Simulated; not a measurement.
A 6-atom cell of PNO (I2_12_12_1) from a materials database at its r2SCAN geometry, run at 4 levels of theory. Calculated for a static, non-magnetic cell.

The r2SCAN input:
```yaml
crystal:
  lattice:
    - [-2.2228463725, 2.3860712457, 3.5122197443]
    - [2.2228463725, -2.3860712457, 3.5122197443]
    - [2.2228463725, 2.3860712457, -3.5122197443]
  atoms:
    - { symbol: P, position: [0.6109397551, 0.8609397551, 0.75] }
    - { symbol: P, position: [0.8890602449, 0.6390602449, 0.25] }
    - { symbol: "N", position: [0.75, 0.8945800925, 0.1445800925] }
    - { symbol: "N", position: [0.25, 0.6054199075, 0.3554199075] }
    - { symbol: O, position: [0.8753739789, 0.75, 0.6253739789] }
    - { symbol: O, position: [0.6246260211, 0.25, 0.8746260211] }
kpoints:
  mp_grid: { grid: [8, 8, 8] }
  band_path:
    path:
      - [0.0, 0.0, 0.0]
      - [0.5, 0.5, -0.5]
      - [0.3501372235, 0.6498627765, -0.3501372235]
      - [-0.3501372235, 0.3501372235, 0.3501372235]
      - [0.3653834347, -0.3653834347, 0.3653834347]
      - [0.6346165653, 0.3653834347, -0.3653834347]
      - [0.0, 0.5, 0.0]
      - [0.25, 0.25, 0.25]
      - [0.5, 0.0, 0.0]
    npoints: 1
hamiltonian:
  xc: r2scan
scf:
  occupations: { method: fixed }
  n_extra_bands: 5
output:
  forces: true
  stress: true
  eigenvalues: true
  write_density: true
  write_potential: true
  elf: true
  volumetric_format: npy
```

Main results, then, where recorded, the levels near the gap in eV from the Fermi energy (columns number the bands from 0), one row a point of the path (Γ, X, F₂, Σ₀, Y₀, U₀, R, W, S):
```
Crystal: 6 atoms, lattice volume = 74.513 Å³
Symmetry: 4 space group operations
Space group: I212121 (ITA 24)
```
```
Basis set: ecut = 500 eV, 1885 PW (Γ)
Bands: 21, of which v1, the nominal top of the filled ones, is band 16 counted from 1 (15 counted from 0)
k-points: 95 of 512 (time reversal used)
Free energy (F): -3427.622112 eV
Fermi energy:    4.232430 eV
--- Forces (eV/Å), atoms counted from 1 ---
  atom   1  P       0.00000      0.00000      0.00289
  atom   2  P       0.00000      0.00000    -0.00289
  atom   3  N       0.00035      0.00000      0.00000
  atom   4  N     -0.00035      0.00000      0.00000
  atom   5  O       0.00000      0.00038      0.00000
  atom   6  O       0.00000    -0.00038      0.00000
--- Stress (GPa, compression-positive) ---
        0.017005       0.000000       0.000000
        0.000000       0.026849       0.000000
        0.000000       0.000000       0.015002
  P = ⅓ Tr σ = 0.0196 GPa (0.196 kbar)
```
```tsv
band_13	band_14	band_15	band_16	band_17	band_18
-1.915	-1.235	-0.470	5.811	6.035	7.816
-2.645	-2.043	0.000	7.239	7.679	8.647
-2.463	-1.750	-0.243	7.289	7.686	8.688
-2.463	-1.750	-0.243	7.289	7.686	8.688
-2.214	-2.095	-0.302	6.418	7.933	8.269
-2.214	-2.095	-0.302	6.418	7.933	8.269
-1.716	-1.548	-0.506	7.290	7.734	7.984
-2.130	-0.879	-0.879	6.873	6.873	8.274
-2.162	-1.171	-0.754	6.298	7.404	8.008
```

r2SCAN gives an indirect gap of 5.81 eV, from X to Γ; the least direct gap is 6.28 eV at Γ.

DDH-PBE0. Against the first input these blocks differ (the band path and keys that only write files left aside):
```yaml
crystal:
  # lattice and atoms as above
  host: atoms
kpoints:
  mp_grid: { grid: [4, 4, 4] }
hamiltonian:
  xc:
    exchange: pbe
    correlation: pbe
    exx: { coeff: inverse_dielectric }
```

```
ε∞ on k-mesh 4×4×4 of a primitive cell: xx 2.9276, yy 3.4671, zz 3.1502; 3/Tr ε∞, of that cell with its empty space = 0.3143025474300916
Basis set: ecut = 420 eV, 1419 PW (Γ)
Bands: 21, of which v1, the nominal top of the filled ones, is band 16 counted from 1 (15 counted from 0)
k-points: 18 of 64 (time reversal used)
hybrid outer 1: dexx = +3.415e-2 eV, tail = 6.90e-5 eV
hybrid outer 2: dexx = +2.668e-6 eV, tail = 3.81e-8 eV, Δε = 2.40e-3 eV, ΔF = 1.23e-2 eV/Å
hybrid outer 3: dexx = +1.634e-9 eV, tail = 4.23e-9 eV, Δε = 7.98e-5 eV, ΔF = 1.26e-4 eV/Å
Free energy (F): -3417.694780 eV
Fermi energy:    2.815506 eV
--- Forces (eV/Å), atoms counted from 1 ---
  atom   1  P       0.00000      0.00000      0.11626
  atom   2  P       0.00000      0.00000    -0.11626
  atom   3  N     -0.27218      0.00000      0.00000
  atom   4  N       0.27218      0.00000      0.00000
  atom   5  O       0.00000    -0.28595      0.00000
  atom   6  O       0.00000      0.28595      0.00000
--- Stress (GPa, compression-positive) ---
       -2.294635       0.000000       0.000000
        0.000000      -2.527276       0.000000
        0.000000       0.000000      -2.232392
  P = ⅓ Tr σ = -2.3514 GPa (-23.514 kbar)
```
```tsv
band_13	band_14	band_15	band_16	band_17	band_18
-2.037	-1.328	-0.525	8.099	8.423	10.241
-2.993	-2.185	0.000	9.609	10.050	11.009
-2.656	-1.877	-0.256	9.688	10.022	11.145
-2.656	-1.877	-0.256	9.688	10.022	11.145
-2.373	-2.246	-0.320	8.741	10.351	10.702
-2.373	-2.246	-0.320	8.741	10.351	10.702
-1.856	-1.675	-0.533	9.741	10.159	10.346
-2.333	-0.943	-0.943	9.263	9.263	10.669
-2.336	-1.240	-0.826	8.629	9.895	10.384
```

The DDH-PBE0 gap is indirect, 8.10 eV (X to Γ), below the direct gap of 8.62 eV at Γ. The mean pressure at these positions is -2.4 GPa, compression counted positive. The stress of a hybrid is loosely converged here.

Q: Another run on the same cell gave
```
Basis set: ecut = 420 eV, 1419 PW (Γ)
Bands: 21, of which v1, the nominal top of the filled ones, is band 16 counted from 1 (15 counted from 0)
k-points: 18 of 64 (time reversal used)
hybrid outer 1: dexx = +1.771e-2 eV, tail = 2.66e-5 eV
hybrid outer 2: dexx = +6.786e-7 eV, tail = 1.74e-8 eV, Δε = 1.41e-3 eV, ΔF = 8.01e-3 eV/Å
Free energy (F): -3417.285436 eV
Fermi energy:    3.176277 eV
--- Forces (eV/Å), atoms counted from 1 ---
  atom   1  P       0.00000      0.00000      0.06962
  atom   2  P       0.00000      0.00000    -0.06962
  atom   3  N     -0.15210      0.00000      0.00000
  atom   4  N       0.15210      0.00000      0.00000
  atom   5  O       0.00000    -0.15429      0.00000
  atom   6  O       0.00000      0.15429      0.00000
--- Stress (GPa, compression-positive) ---
       -0.638662       0.000000       0.000000
        0.000000      -0.788289       0.000000
        0.000000       0.000000      -0.629988
  P = ⅓ Tr σ = -0.6856 GPa (-6.856 kbar)
```
```tsv
band_13	band_14	band_15	band_16	band_17	band_18
-1.998	-1.297	-0.512	7.508	7.804	9.579
-2.888	-2.139	0.000	8.993	9.445	10.374
-2.602	-1.835	-0.253	9.060	9.393	10.501
-2.602	-1.835	-0.253	9.060	9.393	10.501
-2.331	-2.199	-0.314	8.136	9.700	10.064
-2.331	-2.199	-0.314	8.136	9.700	10.064
-1.811	-1.636	-0.527	9.091	9.506	9.703
-2.273	-0.923	-0.923	8.626	8.626	10.026
-2.285	-1.219	-0.803	8.017	9.224	9.749
```
Which level of theory gave it?

A: It is PBE0, judged by the exchange loop and the size of the gap (a near hybrid could fit too), on 4×4×4; the blocks that differ from the first input, but for the band path:
```yaml
kpoints:
  mp_grid: { grid: [4, 4, 4] }
hamiltonian:
  xc: pbe0
```
With PBE0 the valence top lies at X and the conduction bottom at Γ, 7.51 eV higher; the smallest vertical gap, at Γ, is 8.02 eV. With the atoms held, the mean pressure is -0.7 GPa (compression positive). (The program warns that its thresholds are loose for a hybrid's stress.)

Q: In the first input these blocks are replaced (the band path and keys that only write files left aside):
```yaml
kpoints:
  mp_grid: { grid: [4, 4, 4] }
hamiltonian:
  xc: r2scan0
```
What comes out?

A:
```
Basis set: ecut = 500 eV, 1885 PW (Γ)
Bands: 21, of which v1, the nominal top of the filled ones, is band 16 counted from 1 (15 counted from 0)
k-points: 18 of 64 (time reversal used)
hybrid outer 1: dexx = +7.546e-3 eV, tail = 1.06e-5 eV
hybrid outer 2: dexx = +2.391e-7 eV, tail = 4.99e-9 eV, Δε = 9.38e-4 eV, ΔF = 4.19e-3 eV/Å
Free energy (F): -3426.100866 eV
Fermi energy:    2.972690 eV
--- Forces (eV/Å), atoms counted from 1 ---
  atom   1  P       0.00000      0.00000      0.13507
  atom   2  P       0.00000      0.00000    -0.13507
  atom   3  N     -0.34150      0.00000      0.00000
  atom   4  N       0.34150      0.00000      0.00000
  atom   5  O       0.00000    -0.37945      0.00000
  atom   6  O       0.00000      0.37945      0.00000
--- Stress (GPa, compression-positive) ---
       -4.277348       0.000000       0.000000
        0.000000      -4.536962       0.000000
        0.000000       0.000000      -4.093936
  P = ⅓ Tr σ = -4.3027 GPa (-43.027 kbar)
```
```tsv
band_13	band_14	band_15	band_16	band_17	band_18
-2.049	-1.340	-0.525	7.840	8.153	10.073
-3.010	-2.198	0.000	9.369	9.768	10.821
-2.657	-1.888	-0.257	9.450	9.834	10.909
-2.657	-1.888	-0.257	9.450	9.834	10.909
-2.372	-2.257	-0.325	8.503	10.161	10.459
-2.372	-2.257	-0.325	8.503	10.161	10.459
-1.868	-1.686	-0.535	9.520	9.967	10.172
-2.340	-0.949	-0.949	9.059	9.059	10.471
-2.343	-1.248	-0.837	8.405	9.699	10.181
```
r2SCAN0 gives an indirect gap of 7.84 eV, from X to Γ; the least direct gap is 8.37 eV at Γ. The mean pressure at these positions is -4.3 GPa, compression counted positive. (The program warns that its thresholds are loose for a hybrid's stress.)

The hybrids run on coarser meshes, which limits their stresses and small splittings of levels.

Totals of different functionals can't be compared.

Run times: 8 timed runs behind this (inputs of 6 atoms) took 6.8 to 56 s of wall time each (median 34 s), on 4 threads of Arm Neoverse V2. Of these: PBE band structure, 6.8 s; r2SCAN single point, 11 s; PBE0 single point, 26 s; PBE relaxation, 32 s; r2SCAN0 single point, 43 s; r2SCAN relaxation, 56 s. Launch command: `dft run input.yaml --threads 4 --pin off --max-ram 5529MiB --backend cpu --events-out ev --progress --plain --runs-dir out`. The times give a sense of scale, and aren't a controlled comparison. The machines were shared with other jobs. The program was a development build.
